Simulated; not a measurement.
**TaInS2: single points about a listed cell**

Aim: see how energy, forces, stress and gap of TaInS2 answer to further strains and shifts, distortions that keep the symmetry, other functionals. Nothing is relaxed unless a step says so.

Method: DFT PBE, scalar-relativistic, plane waves, PAW.

### 1 Starting point

The structure is hexagonal, space group P-6m2 (No. 187). The conventional cell has a = 3.316 Å, b = 3.316 Å, c = 8.830 Å, α = 90.00°, β = 90.00°, γ = 120.00°. Around Ta (site symmetry -6m2) lie 6 S at 2.47 Å. In (site symmetry -6m2) is surrounded by 2 S at 2.86 Å. S (site symmetry 3m) has 3 Ta at 2.47 Å and 1 In at 2.86 Å as nearest neighbours.

Coordinates:

```
Ta In S
1.0
     3.31575    0.00000    0.00000
    -1.65788    2.87152    0.00000
     0.00000    0.00000    8.83041
Ta In S
1 1 2
Cartesian
  0.0000 0.0000 4.4152
  1.6579 0.9572 0.0000
  1.6579 0.9572 5.9684
  1.6579 0.9572 2.8620
```

The structure comes from the Materials Project (structure only).

### 2 A distortion that keeps the symmetry

Against the listed cell: strain xx, yy, zz, yz, xz, xy = +1.7, +1.7, -7.3, +0.0, +0.0, +0.0 %; atoms moved by 0.10 Å root mean square, at most 0.14 Å.

input.yaml reads:

```yaml
crystal:
  lattice:
    - [3.3706595713, 0.0, 0.0]
    - [-1.6853297856, 2.9190768163, 0.0]
    - [0.0, 0.0, 8.1819011409]
  atoms:
    - { symbol: Ta, position: [0.0, 0.0, 0.5] }
    - { symbol: In, position: [0.66666667, 0.33333333, 0.0] }
    - { symbol: S, position: [0.66666667, 0.33333333, 0.6919070119] }
    - { symbol: S, position: [0.66666667, 0.33333333, 0.3080929881] }
basis:
  ecutwfc: 420
kpoints:
  mp_grid: { grid: [15, 15, 6] }
hamiltonian:
  xc: pbe
scf:
  occupations: { method: gaussian, width: 0.1 }
output:
  forces: true
  stress: true
  eigenvalues: true
```

Run with:

```sh
$ dft run input.yaml --threads 1 --pin off --max-ram 1331MiB --backend cpu --events-out ev --progress --plain --runs-dir out
```

The program printed:

```text
Warning: RAYON_NUM_THREADS=1 ignored (pool sized by the plan → 1); use --threads N
Engine: dft, x86_64-unknown-linux-gnu
Pseudopotentials: kind: paw
Pseudopotential: Ta, paw, valence charge 13, recommended cutoff 420 eV (normal), Ta.paw
Pseudopotential: In, paw, valence charge 13, recommended cutoff 420 eV (normal), In.paw
Pseudopotential: S, paw, valence charge 6, recommended cutoff 420 eV (normal), S.paw
Functional definition: PBE
  parameter kappa = 0.804
  parameter beta = 0.06672455060314922
  exchange = pbe_x(kappa = kappa, mu = beta*pi^2/3)
  correlation = pbe_c(beta = beta)
Crystal: 4 atoms, lattice volume = 80.503 Å³
Basis set: ecut = 420 eV, 1587 PW (Γ), exchange–correlation on 48×48×120 points (8 copies of the dense FFT grid, shifted against one another)
Bands: 23, of which v1, the nominal top of the filled ones, is band 19 counted from 1 (18 counted from 0)
Symmetry: 12 space group operations
Space group: P-6m2 (ITA 187), of the structure as read, at distance tolerance 4.3e-5 Å
k-points: 108 of 1350 (time reversal used)
Non-local potential: Ta, projectors of the file, l = 0: 3, l = 1: 2, l = 2: 2, l = 3: 1
Non-local potential: In, projectors of the file, l = 0: 2, l = 1: 2, l = 2: 2, l = 3: 2
Non-local potential: S, projectors of the file, l = 0: 2, l = 1: 2, l = 2: 2
PAW form: soft (Blöchl's): semilocal exchange-correlation on the pseudo side does not see the compensation charge
PAW one-centre angular grid: Ta, 590 points (default); XC on 64 Gauss nodes
PAW one-centre angular grid: In, 590 points (default); XC on 64 Gauss nodes
PAW one-centre angular grid: S, 110 points (default); XC on 64 Gauss nodes
Initial density: superposition of atomic densities (neutral atoms: chi_scale 0, normalization atom), corrected by the library's trained network
Initial wavefunctions: pseudopotential atomic-orbital guess
Functional: x = pbe(κ = 0.804, μ = 0.2195149727645171), c = pbe(β = 0.06672455060314922)
SCF iter   1: F=—  HF=-17337.364249 eV  |F-HF|=—  |Δ(HF+E_count)|=         —  Δρ=4.99e-3  dr2=7.69e-2  ethr=1.77e-3  ⟨swp⟩=5.4  Hψ=12078  notcnv=0
preconditioner: auto → Kerker (q_TF=auto, 2.407 Å⁻¹)  [metal: Δε(μ)=0.020 eV  Ē_g=11.058 eV  σ=0.100 eV  W_gap=0.11  n_scr=24 (ndim 8)  ℏωp=22.7 eV  f_vac=0.000  D(μ)=1.16/eV (n_scr^D=4)]
SCF iter   2: F=—  HF=-17337.358457 eV  |F-HF|=—  |Δ(HF+E_count)|=   5.79e-3  Δρ=2.37e-3  dr2=1.61e-2  ethr=2.02e-4  ⟨swp⟩=1.0  Hψ=3354  notcnv=0
SCF iter   3: F=—  HF=-17337.358155 eV  |F-HF|=—  |Δ(HF+E_count)|=   3.02e-4  Δρ=7.29e-4  dr2=1.78e-3  ethr=4.23e-5  ⟨swp⟩=1.2  Hψ=2503  notcnv=0  defer=2
SCF iter   4: F=—  HF=-17337.358007 eV  |F-HF|=—  |Δ(HF+E_count)|=   1.48e-4  Δρ=1.97e-4  dr2=7.60e-5  ethr=4.69e-6  ⟨swp⟩=2.0  Hψ=2770  notcnv=0  defer=2
SCF iter   5: F=—  HF=-17337.357884 eV  |F-HF|=—  |Δ(HF+E_count)|=   1.23e-4  Δρ=5.48e-5  dr2=3.23e-6  ethr=2.00e-7  ⟨swp⟩=2.0  Hψ=3194  notcnv=0  defer=2
SCF iter   6: F=—  HF=-17337.357885 eV  |F-HF|=—  |Δ(HF+E_count)|=   1.01e-6  Δρ=1.74e-5  dr2=3.31e-7  ethr=8.50e-9  ⟨swp⟩=2.0  Hψ=3992  notcnv=0  defer=2
SCF iter   7: F=-17337.357885 eV  HF=-17337.357885 eV  |F-HF|=5.59e-9  |Δ(HF+E_count)|=   4.81e-8  Δρ=5.03e-6  dr2=2.33e-8  ethr=2.63e-10  ⟨swp⟩=5.6  Hψ=10539  notcnv=0
SCF 1 converged in 7 iterations: F = -17337.357885 eV  dr2 = 2.33e-8
SCF converged after 7 iterations
Free energy (F): -17337.357885 eV
Harris-Foulkes:  -17337.357885 eV  (|F-HF|=5.59e-9)
Internal energy: -17337.351603 eV  (E = F + TS)
E sigma→0 (E₀):  -17337.354744 eV
Entropy (-TS):   -0.006282 eV (-1.571 meV/atom)
Fermi energy:    11.312335 eV
--- Per-component energies (eV) ---
  E_band       = -185.466462
  E_kinetic    = 824.554622
  E_local      = -2250.371382  (includes V_loc(G=0)·N_el)
  E_nonlocal   = 437.833118
  E_hartree    = 854.007536
  E_xc         = -629.421388
  E_vxc        = -480.201835  (∫ρ·V_xc dr)
  E_paw        = -13751.512837  (= ΣΔE_a)
  E_vpaw       = -425.295924  (= ΣTr[D̂ρ^β])
  E_aug_tail   = 0.000173  (compensation charges beyond the density's cutoff)
  E_ewald      = -2822.441445
  E_smearing   = -0.006282  (= −TS)
  E_closure    = 0.000000  (closes the sum)
  Σ components = -17337.357885   (vs F -17337.357885, Δ=0.00e0)
--- Forces (eV/Å), atoms counted from 1 ---
  atom   1  Ta    -0.00000000    -0.00000000     0.00000000
  atom   2  In     0.00000000    -0.00000000     0.00000000
  atom   3  S     -0.00000000    -0.00000000    -1.42092729
  atom   4  S     -0.00000000    -0.00000000     1.42092729
  max |Σ_I F_I| component: 1.48e-16 eV/Å
--- Stress (GPa, compression-positive) ---
       -4.029024       0.000000       0.000000
        0.000000      -4.029024       0.000000
        0.000000       0.000000      10.329084
  P = ⅓ Tr σ = 0.7570 GPa (7.570 kbar)
--- Band table (eV; the first three rows and the last of 108) ---
  k-point 0: bands = ["-57.1819", "-23.7283", "-23.5896", "-23.5896", "-4.4259", "-3.5529", "-3.5529", "-3.4272", "-3.4272", "-3.2794", "-2.6621", "2.4475", "6.7584", "6.8512", "7.9724", "7.9724", "8.9282", "8.9282", "12.0244", "13.3427", "13.3427", "13.5229", "13.5229"]
  k-point 1: bands = ["-57.1819", "-23.7283", "-23.5896", "-23.5896", "-4.3781", "-3.5529", "-3.5529", "-3.4272", "-3.4272", "-3.4236", "-2.5719", "2.5971", "5.6554", "7.9776", "7.9776", "8.0199", "8.9188", "8.9188", "11.8543", "13.3626", "13.3626", "13.5170", "13.5170"]
  k-point 2: bands = ["-57.1819", "-23.7283", "-23.5896", "-23.5896", "-4.2425", "-3.6958", "-3.5529", "-3.5529", "-3.4272", "-3.4272", "-2.4477", "3.0299", "4.6201", "7.9883", "7.9883", "8.8995", "8.8995", "9.2407", "11.3078", "13.4100", "13.4100", "13.4978", "13.4978"]
  k-point 107: bands = ["-57.1689", "-23.7934", "-23.7590", "-23.6697", "-3.8874", "-3.5363", "-3.5360", "-3.4479", "-3.4472", "-2.1471", "-1.6525", "5.3479", "5.5656", "5.6930", "6.2590", "6.3637", "7.0171", "10.8742", "11.2388", "11.5960", "11.9488", "12.9251", "14.2771"]
```

Wall time 26 s (1 thread of an x86-64 CPU, shared host); peak memory 0.47 GiB.

### 3 A change within the space group

What differs from the listed cell: strain xx, yy, zz, yz, xz, xy = +2.4, +2.4, +8.4, +0.0, +0.0, +0.0 %; atoms moved by 0.10 Å root mean square, at most 0.14 Å.

input.yaml reads:

```yaml
crystal:
  lattice:
    - [3.393902984, 0.0, 0.0]
    - [-1.696951492, 2.9392062022, 0.0]
    - [0.0, 0.0, 9.5683632136]
  atoms:
    - { symbol: Ta, position: [0.0, 0.0, 0.5] }
    - { symbol: In, position: [0.66666667, 0.33333333, 0.0] }
    - { symbol: S, position: [0.66666667, 0.33333333, 0.6598764681] }
    - { symbol: S, position: [0.66666667, 0.33333333, 0.3401235319] }
basis:
  ecutwfc: 420
kpoints:
  mp_grid: { grid: [15, 15, 6] }
hamiltonian:
  xc: pbe
scf:
  occupations: { method: gaussian, width: 0.1 }
output:
  forces: true
  stress: true
  eigenvalues: true
```

Run with:

```sh
$ dft run input.yaml --threads 1 --pin off --max-ram 1331MiB --backend cpu --events-out ev --progress --plain --runs-dir out
```

The program printed:

```text
Warning: RAYON_NUM_THREADS=1 ignored (pool sized by the plan → 1); use --threads N
Engine: dft, x86_64-unknown-linux-gnu
Pseudopotentials: kind: paw
Pseudopotential: Ta, paw, valence charge 13, recommended cutoff 420 eV (normal), Ta.paw
Pseudopotential: In, paw, valence charge 13, recommended cutoff 420 eV (normal), In.paw
Pseudopotential: S, paw, valence charge 6, recommended cutoff 420 eV (normal), S.paw
Functional definition: PBE
  parameter kappa = 0.804
  parameter beta = 0.06672455060314922
  exchange = pbe_x(kappa = kappa, mu = beta*pi^2/3)
  correlation = pbe_c(beta = beta)
Crystal: 4 atoms, lattice volume = 95.448 Å³
Basis set: ecut = 420 eV, 1855 PW (Γ), exchange–correlation on 48×48×128 points (8 copies of the dense FFT grid, shifted against one another)
Bands: 23, of which v1, the nominal top of the filled ones, is band 19 counted from 1 (18 counted from 0)
Symmetry: 12 space group operations
Space group: P-6m2 (ITA 187), of the structure as read, at distance tolerance 4.6e-5 Å
k-points: 108 of 1350 (time reversal used)
Non-local potential: Ta, projectors of the file, l = 0: 3, l = 1: 2, l = 2: 2, l = 3: 1
Non-local potential: In, projectors of the file, l = 0: 2, l = 1: 2, l = 2: 2, l = 3: 2
Non-local potential: S, projectors of the file, l = 0: 2, l = 1: 2, l = 2: 2
PAW form: soft (Blöchl's): semilocal exchange-correlation on the pseudo side does not see the compensation charge
PAW one-centre angular grid: Ta, 590 points (default); XC on 64 Gauss nodes
PAW one-centre angular grid: In, 590 points (default); XC on 64 Gauss nodes
PAW one-centre angular grid: S, 110 points (default); XC on 64 Gauss nodes
Initial density: superposition of atomic densities (neutral atoms: chi_scale 0, normalization atom), corrected by the library's trained network
Initial wavefunctions: pseudopotential atomic-orbital guess
Functional: x = pbe(κ = 0.804, μ = 0.2195149727645171), c = pbe(β = 0.06672455060314922)
SCF iter   1: F=—  HF=-17337.619266 eV  |F-HF|=—  |Δ(HF+E_count)|=         —  Δρ=3.38e-3  dr2=6.86e-2  ethr=1.77e-3  ⟨swp⟩=5.4  Hψ=11962  notcnv=0
preconditioner: auto → LDOS  [metal: Δε(μ)=0.010 eV  Ē_g=10.769 eV  σ=0.100 eV  W_gap=0.06  n_scr=24 (ndim 8)  ℏωp=20.8 eV  f_vac=0.019  D(μ)=1.62/eV (n_scr^D=4)  β→1.0]
SCF iter   2: F=—  HF=-17337.618587 eV  |F-HF|=—  |Δ(HF+E_count)|=   6.79e-4  Δρ=1.17e-3  dr2=1.26e-2  ethr=1.80e-4  ⟨swp⟩=1.1  Hψ=3358  notcnv=0  defer=1
SCF iter   3: F=—  HF=-17337.617563 eV  |F-HF|=—  |Δ(HF+E_count)|=   1.02e-3  Δρ=3.98e-4  dr2=6.17e-4  ethr=3.33e-5  ⟨swp⟩=2.1  Hψ=3044  notcnv=0  defer=1
SCF iter   4: F=—  HF=-17337.617499 eV  |F-HF|=—  |Δ(HF+E_count)|=   6.39e-5  Δρ=8.52e-5  dr2=7.05e-6  ethr=1.62e-6  ⟨swp⟩=2.0  Hψ=3431  notcnv=0  defer=1
SCF iter   5: F=—  HF=-17337.617447 eV  |F-HF|=—  |Δ(HF+E_count)|=   5.15e-5  Δρ=1.82e-5  dr2=2.26e-7  ethr=1.86e-8  ⟨swp⟩=2.0  Hψ=3562  notcnv=0  defer=1
SCF iter   6: F=-17337.617448 eV  HF=-17337.617448 eV  |F-HF|=3.76e-9  |Δ(HF+E_count)|=   1.84e-7  Δρ=4.28e-6  dr2=1.75e-8  ethr=2.63e-10  ⟨swp⟩=5.7  Hψ=10406  notcnv=0
SCF 1 converged in 6 iterations: F = -17337.617448 eV  dr2 = 1.75e-8
SCF converged after 6 iterations
Free energy (F): -17337.617448 eV
Harris-Foulkes:  -17337.617448 eV  (|F-HF|=3.76e-9)
Internal energy: -17337.608505 eV  (E = F + TS)
E sigma→0 (E₀):  -17337.612976 eV
Entropy (-TS):   -0.008943 eV (-2.236 meV/atom)
Fermi energy:    8.459847 eV
--- Per-component energies (eV) ---
  E_band       = -271.076345
  E_kinetic    = 818.904851
  E_local      = -2827.039689  (includes V_loc(G=0)·N_el)
  E_nonlocal   = 436.653253
  E_hartree    = 1099.579152
  E_xc         = -628.249725
  E_vxc        = -478.196980  (∫ρ·V_xc dr)
  E_paw        = -13748.480011  (= ΣΔE_a)
  E_vpaw       = -420.558169  (= ΣTr[D̂ρ^β])
  E_aug_tail   = 0.000175  (compensation charges beyond the density's cutoff)
  E_ewald      = -2488.976511
  E_smearing   = -0.008943  (= −TS)
  E_closure    = -0.000000  (closes the sum)
  Σ components = -17337.617448   (vs F -17337.617448, Δ=0.00e0)
--- Forces (eV/Å), atoms counted from 1 ---
  atom   1  Ta     0.00000000    -0.00000000     0.00000000
  atom   2  In     0.00000000    -0.00000000     0.00000000
  atom   3  S     -0.00000000    -0.00000000     0.36236347
  atom   4  S     -0.00000000    -0.00000000    -0.36236347
  max |Σ_I F_I| component: 1.30e-16 eV/Å
--- Stress (GPa, compression-positive) ---
       -2.320963      -0.000000      -0.000000
        0.000000      -2.320963       0.000000
       -0.000000       0.000000      -2.409374
  P = ⅓ Tr σ = -2.3504 GPa (-23.504 kbar)
--- Band table (eV; the first three rows and the last of 108) ---
  k-point 0: bands = ["-59.6192", "-26.1382", "-26.0381", "-26.0381", "-6.1817", "-6.0699", "-6.0699", "-5.9446", "-5.9446", "-5.8499", "-4.3628", "1.1102", "3.0650", "5.5796", "5.5947", "5.5947", "6.6769", "6.6769", "9.4682", "10.3483", "11.3304", "11.3304", "11.4666"]
  k-point 1: bands = ["-59.6192", "-26.1382", "-26.0381", "-26.0381", "-6.1756", "-6.0699", "-6.0699", "-5.9447", "-5.9447", "-5.8575", "-4.3626", "1.1739", "2.8854", "5.5949", "5.5949", "5.8360", "6.6765", "6.6765", "9.1297", "10.4650", "11.3291", "11.3291", "11.4689"]
  k-point 2: bands = ["-59.6192", "-26.1382", "-26.0381", "-26.0381", "-6.1625", "-6.0699", "-6.0699", "-5.9447", "-5.9447", "-5.8737", "-4.3620", "1.3352", "2.5356", "5.5952", "5.5952", "6.4040", "6.6758", "6.6758", "8.4798", "10.5853", "11.3267", "11.3267", "11.4736"]
  k-point 107: bands = ["-59.6073", "-26.2310", "-26.1965", "-26.0835", "-6.0389", "-6.0388", "-5.9731", "-5.9685", "-5.9685", "-4.1258", "-3.8058", "3.2884", "3.4645", "4.2658", "4.2659", "5.3181", "5.3431", "7.4923", "8.6264", "8.7591", "8.9244", "10.4115", "11.9009"]
```

It took 28 s on 1 thread of an x86-64 CPU, shared host; peak memory 0.5 GiB.

### 4 Another functional, on a distorted cell: r2SCAN

The change: strain xx, yy, zz, yz, xz, xy = -0.4, -0.4, -0.4, +0.0, +0.0, +0.0 %.

input.yaml reads:

```yaml
crystal:
  lattice:
    - [3.3019903735, 0.0, 0.0]
    - [-1.6509951867, 2.8596075466, 0.0]
    - [0.0, 0.0, 8.7937599844]
  atoms:
    - { symbol: Ta, position: [0.0, 0.0, 0.5] }
    - { symbol: In, position: [0.66666667, 0.33333333, 0.0] }
    - { symbol: S, position: [0.66666667, 0.33333333, 0.67589174] }
    - { symbol: S, position: [0.66666667, 0.33333333, 0.32410826] }
basis:
  ecutwfc: 500
kpoints:
  mp_grid: { grid: [15, 15, 6] }
hamiltonian:
  xc: r2scan
scf:
  occupations: { method: gaussian, width: 0.1 }
output:
  forces: true
  stress: true
  eigenvalues: true
```

Run with:

```sh
$ dft run input.yaml --threads 1 --pin off --max-ram 1331MiB --backend cpu --events-out ev --progress --plain --runs-dir out
```

The program printed:

```text
Warning: RAYON_NUM_THREADS=1 ignored (pool sized by the plan → 1); use --threads N
Engine: dft, x86_64-unknown-linux-gnu
Pseudopotentials: kind: paw
Pseudopotential: Ta, paw, valence charge 13, recommended cutoff 500 eV (meta_gga), Ta.paw
Pseudopotential: In, paw, valence charge 13, recommended cutoff 500 eV (meta_gga), In.paw
Pseudopotential: S, paw, valence charge 6, recommended cutoff 500 eV (meta_gga), S.paw
Functional definition: r2SCAN
  parameter k0 = 0.174
  parameter k1 = 0.065
  parameter a1 = 4.9479
  exchange = r2scan_x(k0 = k0, k1 = k1, a1 = a1)
  correlation = r2scan_c
Crystal: 4 atoms, lattice volume = 83.034 Å³
Basis set: ecut = 500 eV, 2061 PW (Γ), exchange–correlation on 100×100×288 points (64 copies of the dense FFT grid, shifted against one another)
Bands: 23, of which v1, the nominal top of the filled ones, is band 19 counted from 1 (18 counted from 0)
Symmetry: 12 space group operations
Space group: P-6m2 (ITA 187), of the structure as read, at distance tolerance 4.4e-5 Å
k-points: 108 of 1350 (time reversal used)
Non-local potential: Ta, projectors of the file, l = 0: 3, l = 1: 2, l = 2: 2, l = 3: 1
Non-local potential: In, projectors of the file, l = 0: 2, l = 1: 2, l = 2: 2, l = 3: 2
Non-local potential: S, projectors of the file, l = 0: 2, l = 1: 2, l = 2: 2
PAW form: soft (Blöchl's): semilocal exchange-correlation on the pseudo side does not see the compensation charge
PAW frozen core: Ta, regenerated for the run's functional (the file was generated under x = pbe(κ = 0.804, μ = 0.2195149727645171), c = pbe(β = 0.06672455060314922))
PAW frozen core: In, regenerated for the run's functional (the file was generated under x = pbe(κ = 0.804, μ = 0.2195149727645171), c = pbe(β = 0.06672455060314922))
PAW frozen core: S, regenerated for the run's functional (the file was generated under x = pbe(κ = 0.804, μ = 0.2195149727645171), c = pbe(β = 0.06672455060314922))
PAW one-centre angular grid: Ta, 590 points (default); XC on 160 Gauss nodes
PAW one-centre angular grid: In, 590 points (default); XC on 289 of its mesh's 2783 points in the sphere
PAW one-centre angular grid: S, 302 points (default); XC on 160 Gauss nodes
Initial density: superposition of atomic densities (neutral atoms: chi_scale 0, normalization atom), corrected by the library's trained network
Initial wavefunctions: pseudopotential atomic-orbital guess
Functional: x = r2scan, c = r2scan; τ floored in thin density (d = 2e-4 eV/Å³)
SCF iter   1: F=—  HF=-17371.726176 eV  |F-HF|=—  |Δ(HF+E_count)|=         —  Δρ=7.57e-3  dr2=4.07e-2  dr2_τ=4.65e-2  ethr=1.77e-3  ⟨swp⟩=5.4  Hψ=12072  notcnv=0
preconditioner: auto → Kerker (q_TF=auto, 2.395 Å⁻¹)  [metal: Δε(μ)=0.025 eV  Ē_g=11.735 eV  σ=0.100 eV  W_gap=0.14  n_scr=24 (ndim 8)  ℏωp=22.3 eV  f_vac=0.000  D(μ)=1.44/eV (n_scr^D=4)]
SCF iter   2: F=—  HF=-17371.797384 eV  |F-HF|=—  |Δ(HF+E_count)|=   7.12e-2  Δρ=4.40e-3  dr2=1.04e-2  dr2_τ=6.40e-4  ethr=1.07e-4  ⟨swp⟩=2.0  Hψ=4857  notcnv=0  defer=5
SCF iter   3: F=—  HF=-17371.799768 eV  |F-HF|=—  |Δ(HF+E_count)|=   2.38e-3  Δρ=1.26e-3  dr2=2.08e-3  dr2_τ=2.93e-4  ethr=2.73e-5  ⟨swp⟩=2.7  Hψ=4062  notcnv=0  defer=5
SCF iter   4: F=—  HF=-17371.800000 eV  |F-HF|=—  |Δ(HF+E_count)|=   2.32e-4  Δρ=2.82e-4  dr2=1.01e-4  dr2_τ=3.53e-6  ethr=5.47e-6  ⟨swp⟩=1.8  Hψ=2704  notcnv=0  defer=5
SCF iter   5: F=—  HF=-17371.800020 eV  |F-HF|=—  |Δ(HF+E_count)|=   1.95e-5  Δρ=1.09e-4  dr2=2.38e-5  dr2_τ=4.02e-7  ethr=2.65e-7  ⟨swp⟩=2.7  Hψ=3876  notcnv=0  defer=5
SCF iter   6: F=—  HF=-17371.800025 eV  |F-HF|=—  |Δ(HF+E_count)|=   5.67e-6  Δρ=3.19e-5  dr2=8.71e-7  dr2_τ=2.18e-8  ethr=6.27e-8  ⟨swp⟩=2.0  Hψ=3979  notcnv=0  defer=5
```

It took 62 s on 1 thread of an x86-64 CPU, shared host.

Time ran out before the run ended; nothing from it is used below.

### 5 All points side by side

```
step                                             case  energy (meV/atom)  pressure (GPa)  largest force (eV/Å)  gap on the mesh (eV)
   2             a distortion that keeps the symmetry               +0.0             0.8                  1.42                  0.00
   3                  a change within the space group              -64.6            -2.4                  0.36                  0.00
   4  another functional, on a distorted cell: r2SCAN            timeout
```

Energies are counted from step 2, with the smearing taken to zero. A gap of 0.00 means none on the mesh at this level.

**Reading.** Among the distorted cells of the listed formula and level the largest force, 1.42 eV/Å, comes in step 2, shared by 2 atoms. The distorted cells of the listed formula and level show no gap on the mesh. The runs treat Ta without spin-orbit coupling.
